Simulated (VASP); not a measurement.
# BAs: self-consistent run

BAs, Imm2 (no. 44), 2 atoms in the cell. SCAN; PAW potentials As, B (PBE set).

The cell is changed on purpose: last atom moved by 0.08 Å along z, cell strained by +1.5% along z.

What the run is for: energy.

## Input

INCAR:
```
SYSTEM = BAs
  ALGO = Normal
  EDIFF = 1E-7
  EFERMI = MIDGAP
  ENCUT = 670
  GGA_COMPAT = .False.
  ISIF = 2
  ISMEAR = 0
  LASPH = .True.
  LCHARG = .False.
  LMIXTAU = .True.
  LREAL = .False.
  LWAVE = .False.
  METAGGA = SCAN
  NBANDS = 24
  NELM = 120
  PREC = Accurate
  SIGMA = 0.03
```

KPOINTS:
```
Automatic mesh
0
Gamma
  16 16 16
  0 0 0
```

POSCAR:
```
BAs
1.0
    0.0000000000      2.3885000000      2.4243275000
    2.3885000000      0.0000000000      2.4243275000
    2.3885000000      2.3885000000      0.0000000000
As B
1 1
Direct
    0.7500000000      0.7500000000      0.7500000000
    0.0167469100      0.0167469100     -0.0167469100
```

Commands:
```
cat potpaw_PBE.64/As/POTCAR potpaw_PBE.64/B/POTCAR > POTCAR
mpirun -np 1 vasp_std > vasp.out
```

## Result

- Pressure (GPa): -1.53
- Gap on the mesh (eV): 0.699
- Fermi level (eV): 6.787

Levels at the zone centre (eV from the valence top there):

| 1 | 2 | 3 |
|---|---|---|
| -0.725 | 0.000 | 2.421 |

The largest force is 1.355 eV/A.

VASP 6.6.1 took 2734 s on 1 core (AMD EPYC 9R14 (Zen 4)), a shared host.
